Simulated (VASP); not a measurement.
**CsBr: RPA correlation energy with PBE**

The system is CsBr.

```
CELL_PARAMETERS angstrom
0.00000 3.66104 3.66104
3.66104 0.00000 3.66104
3.66104 3.66104 0.00000
ATOMIC_POSITIONS crystal
Cs 0.00000 0.00000 0.00000
Br 0.50000 0.50000 0.50000
```

The cell comes from a database or a generator and needn't be the stable form of this composition.

| Property | Result |
| --- | --- |
| Program | VASP 6.6.1 |
| Task | RPA correlation energy |
| Functional | PBE |
| Potentials or basis | VASP PAW PBE potentials, release 64 (Cs_sv_GW, Br_GW) |
| Cutoff | 350 eV |
| k mesh | 3 × 3 × 3 |
| Occupations | gaussian, width 0.05 eV |
| Spin | no spin polarisation |
| Cutoff of the response function | 250 |
| Frequency points | 8 |
| Further INCAR settings | ALGO = ACFDT; EDIFF = 1e-08; NBANDS = 1464 |

The band gap on the k mesh, mean-field level is 4.33 eV, direct and the RPA correlation energy is -10.846 eV/atom. The RPA total energy per cell is -34.789 eV and the RPA correlation energy per cell is -21.693 eV.

Levels at points of the mesh, in eV from the valence-band top:
```
           k point  band 4  band 5  band 6  band 7  band 8  band 9  band 10  band 11  band 12
(0.00, 0.00, 0.00)   -6.13   -6.13    0.00    0.00    0.00    4.33     6.47     6.47     6.47
```

It took 28 min on 1 thread of AMD EPYC 9R45 96-Core Processor (Zen 5) (shared host), peak memory 1.1 GiB.

Caveat: the k mesh is coarse (spacing up to 0.50 Å⁻¹), so the values aren't converged; spin-orbit coupling is left out, which moves the levels of the heavy elements.
